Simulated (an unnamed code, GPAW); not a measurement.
## Fitting the PBEsol+D4 energy curve of OsSi

```cif
data_structure
_symmetry_space_group_name_H-M 'Pm-3m'
_symmetry_Int_Tables_number 221
_cell_length_a 2.9378
_cell_length_b 2.9378
_cell_length_c 2.9378
_cell_angle_alpha 90.000
_cell_angle_beta 90.000
_cell_angle_gamma 90.000
_cell_volume 25.35
loop_
_atom_site_label
_atom_site_type_symbol
_atom_site_symmetry_multiplicity
_atom_site_Wyckoff_symbol
_atom_site_fract_x
_atom_site_fract_y
_atom_site_fract_z
_atom_site_occupancy
Os1 Os 1 a 0.00000 0.00000 0.00000 1
Si1 Si 1 b 0.50000 0.50000 0.50000 1
```

The cell comes from a database or a generator and needn't be the stable form of this composition.

The cell was scaled at fixed shape and fractions and run with the unnamed code, all-electron LAPW, scalar-relativistic; PBEsol+D4, k mesh 9 × 9 × 9 on the cell of 2 atoms, gaussian occupations of 0.05 eV, no spin polarisation, no spin-orbit coupling. Energies are those that the program minimises, any entropy of the smearing included. For a metal such a mesh isn't converged to the digits shown.

```csv
V (Å³/atom),energy over the lowest row (meV/atom)
11.9168,27.28
12.1703,?
12.4239,0.00
12.6774,3.07
12.9310,15.71
13.1845,36.88
13.4381,65.43
```

Problem. Fit the third-order Birch-Murnaghan form, give V0, B0 and B′, and predict the energy left open.

Solution. With y = (V0/V)^(2/3), E = E0 + (9 V0 B0/16) [(y - 1)³ B′ + (y - 1)² (6 - 4y)]. Least squares through the rows shown give V0 = 12.4726 Å³/atom, E0 = -0.22 meV, B0 = 325.6 GPa (1 eV/Å³ = 160.218 GPa) and B′ = 4.85, with a largest miss of 0.05 meV. At V = 12.1703 the form with these constants gives 7.59 meV; the run gave 7.65 meV an atom. Other set-ups at this level, from all their volumes (Å³/atom, GPa): GPAW, PAW data sets generated for this functional: V0 12.478, B0 327.4.

Wall-clock with 2 atoms in the input: PBEsol+D4 equation of state in the unnamed code, 62 s, on one thread of Arm Neoverse V1. The hosts were shared, and the unnamed code was a development build.
